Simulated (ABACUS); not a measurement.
Tl2S:

```
Tl S
1.0
     4.05000    0.00000    0.00000
    -2.02500    3.50740    0.00000
     0.00000    0.00000    6.06333
Tl S
2 1
Direct
  0.66667 0.33333 0.27420
  0.33333 0.66667 0.72580
  0.00000 0.00000 0.00000
```

The cell comes from a database or a generator and needn't be the stable form of this composition.

* Program: ABACUS 3.10.1
* Task: single point
* Functional: PBE
* Potentials or basis: PseudoDojo NC SR 0.4.1 PBE standard
* Cutoff: 830 eV
* Density cutoff: 3320 eV
* Basis: plane waves
* k mesh: 8 × 8 × 5
* Occupations: fermi-dirac, width 0.05 eV
* Spin: no spin polarisation

On this cell: pressure 3.6 GPa; largest force 0.161 eV/Å; band gap on the k mesh none (metal or under the smearing width).

The same run follows on a disturbed copy (atoms moved at random, drawn with an rms of 0.05 Å):

```xyz
3
Lattice="4.0500 0.0000 0.0000 -2.0250 3.5074 0.0000 0.0000 0.0000 6.0633" Properties=species:S:1:pos:R:3 pbc="T T T"
Tl    2.0429    1.1873    1.5989
Tl   -0.0222    2.3155    4.4401
S     0.0124    0.0302   -0.0394
```

Task: What changes?

Result: The energy (extrapolated to zero smearing) moves by +13.0 meV/atom; pressure 4.6 GPa; largest force 0.582 eV/Å; band gap on the k mesh none (metal or under the smearing width).

Forces in eV/Å, atoms in the order of the input:
```
Tl  -0.023  0.002  0.438
Tl   0.067  0.108 -0.568
S   -0.043 -0.109  0.130
```

Stress tensor (GPa, compression positive):
```
 4.56 -0.11 -0.19
-0.11  4.83 -0.25
-0.19 -0.25  4.43
```

Timing: of two timed runs behind this (PBE single point; inputs of 3 atoms), the shorter took 39 s of wall time and the longer 1.8 min, on 4 MPI ranks of Intel Xeon Platinum 8488C (Sapphire Rapids). Launch command: `OMP_NUM_THREADS=1 mpirun -np 4 abacus > log`. The hosts were shared, so the times are rough.
